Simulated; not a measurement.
The system is HgS.

```
Hg S
1.0
     4.14500    0.00000    0.00000
    -2.07250    3.58968    0.00000
     0.00000    0.00000    9.49600
Hg S
3 3
Direct
  0.28020 0.28020 0.00000
  0.00000 0.71980 0.33333
  0.71980 0.00000 0.66667
  0.51110 0.51110 0.50000
  0.00000 0.48890 0.83333
  0.48890 0.00000 0.16667
```

Measurements of this composition are mostly on another form, of space group No. 152.

Base run:

* Program: an electronic-structure code
* Functional: LDA
* Potentials or basis: built-in PAW
* Cutoff: 420 eV (not typed: the program's choice for these potentials)
* k mesh: 8 × 8 × 3
* Occupations: fermi-dirac, width 0.05 eV
* Spin: no spin polarisation

Its results: band gap on the k mesh 1.29 eV, indirect (least direct gap 1.32 eV); pressure -1.8 GPa; largest force 0.049 eV/Å.

Question: The run is repeated on the same cell with these changes: functional from LDA to PBEsol. What comes out?

Answer: Band gap on the k mesh 1.35 eV, indirect (least direct gap 1.38 eV); pressure 0.5 GPa; largest force 0.167 eV/Å.

PBEsol binds less tightly than LDA, so the same cell stands under more pressure.

Caveats: spin-orbit coupling is left out, which moves the levels of the heavy elements; the PAW data sets come from PBE, with cores solved anew for the run's functional, which leaves a small shift of forces and pressure.

Wall time of the runs with 6 atoms in the input: PBEsol band structure, 43 s on 2 threads of Intel Xeon at 2.5 GHz (Skylake/Cascade Lake); LDA band structure, 78 s on one thread of Intel Xeon at 2.3 GHz. The times give a sense of scale, and aren't a controlled comparison. The hosts were shared, and the program was a development build.
